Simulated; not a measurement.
**LDA, PBE, PBEsol and r²SCAN on BeNi**

```xyz
2
Lattice="2.5870 0.0000 0.0000 0.0000 2.5870 0.0000 0.0000 0.0000 2.5870" Properties=species:S:1:pos:R:3 pbc="T T T"
Be    0.0000    0.0000    0.0000
Ni    1.2935    1.2935    1.2935
```

Atom numbers follow the list: Be1, Ni2.

Structure from Materials Project entry mp-1033 (possibly hypothetical), not relaxed further.

Spin polarisation is left out, and whether a magnetic state lies lower isn't shown here.

One fixed cell is solved with several functionals by LAPW (all electrons), scalar-relativistically. A positive pressure means that the functional wants a larger cell.

Settings: a Γ-centred 14×14×14 k mesh, Fermi–Dirac smearing of 0.03 eV, basis error target 0.5 meV/atom, no spin polarisation.

```
setting  P (GPa)  lowest level at Γ above −25 eV, from the valence-band top or, without a gap, the Fermi level (eV)
 PBEsol        ?                                                                                             -10.51
    LDA    -7.66                                                                                             -10.41
 r²SCAN     0.28                                                                                                  ?
    PBE     5.29                                                                                             -10.52
```

**Question.** Give the missing entry: row "PBEsol", column "P (GPa)".

**Answer.** -1.00.

**Question.** Fill in "lowest level at Γ above −25 eV, from the valence-band top or, without a gap, the Fermi level (eV)" for the row "r²SCAN".

**Answer.** -11.21.

Timing: 4 timed runs behind this (inputs of 2 atoms) took 9.7 to 16 s of wall time each, on one thread of Arm Neoverse V2 (where recorded). Launch command: `dft run input.yaml --threads 1 --pin off --max-ram 2048MiB --backend cpu --events-out ev --progress --plain --runs-dir out`. Some hosts were shared, and the program was a development build.
